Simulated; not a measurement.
**Band structure of Ca$_{3}$SnO**

```yaml
crystal:
  lattice:
    - [4.83400, 0.00000, 0.00000]
    - [0.00000, 4.83400, 0.00000]
    - [0.00000, 0.00000, 4.83400]
  atoms:
    - { symbol: Ca, position: [0.00000, 0.50000, 0.50000] }
    - { symbol: Ca, position: [0.50000, 0.00000, 0.50000] }
    - { symbol: Ca, position: [0.50000, 0.50000, 0.00000] }
    - { symbol: Sn, position: [0.00000, 0.00000, 0.00000] }
    - { symbol: O, position: [0.50000, 0.50000, 0.50000] }
```

Atom numbers follow the list: Ca1, Ca2, Ca3, Sn4, O5.

Conventional cell: a = 4.834 Å, b = 4.834 Å, c = 4.834 Å, α = 90.00°, β = 90.00°, γ = 90.00°. Ca (atom 1) is surrounded by 2 O at 2.42 Å. Sn (atom 4) has 12 Ca at 3.42 Å as nearest neighbours. O (atom 5) has 6 Ca at 2.42 Å as nearest neighbours.

The cell is COD entry 1525461, as deposited and not checked against the literature; nothing was relaxed.

No spin–orbit coupling, which matters for the heavy atoms here.

Computed with DFT, PBE, all-electron LAPW, scalar-relativistic.

Numerical set-up: a Γ-centred 5×5×5 k mesh, Fermi–Dirac smearing of 0.02 eV, basis error target 1 meV/atom, no spin polarisation.

Points in fractions of the reciprocal vectors of this cell: Γ (0, 0, 0), X (0, 0.5, 0), M (0.5, 0.5, 0), R (0.5, 0.5, 0.5). The path joins them by straight lines in the order Γ–X–M–Γ–R–X–R–M; legs that retrace an earlier one aren't tabulated. Energies are in eV from the Fermi level.

**Question.** Is there a gap?

**Answer.** None at this level of theory (metallic, semimetallic, or a small gap that the functional closes).

**Question.** List the levels between -8 and 3 eV at the symmetry points.

**Answer.** 
Γ: -7.64, -4.13 (×3), -0.09 (×2), 0.01 (×3), 0.74 (×3), 2.02
X: -7.11, -4.85, -4.23 (×2), -3.26, -0.91 (×2), 0.99, 1.21, 2.27, 2.57, 2.66
M: -6.68, -5.23 (×2), -4.35, -2.31 (×2), -1.02, 1.41, 1.99 (×2), 2.17 (×2), 2.92
R: -6.66, -5.28 (×3), -1.66 (×3), 0.94 (×3), 2.62 (×3)

Timing: the run behind this (5 atoms in its input) needed 17 s on 2 threads (processor not recorded). The program was a development build.
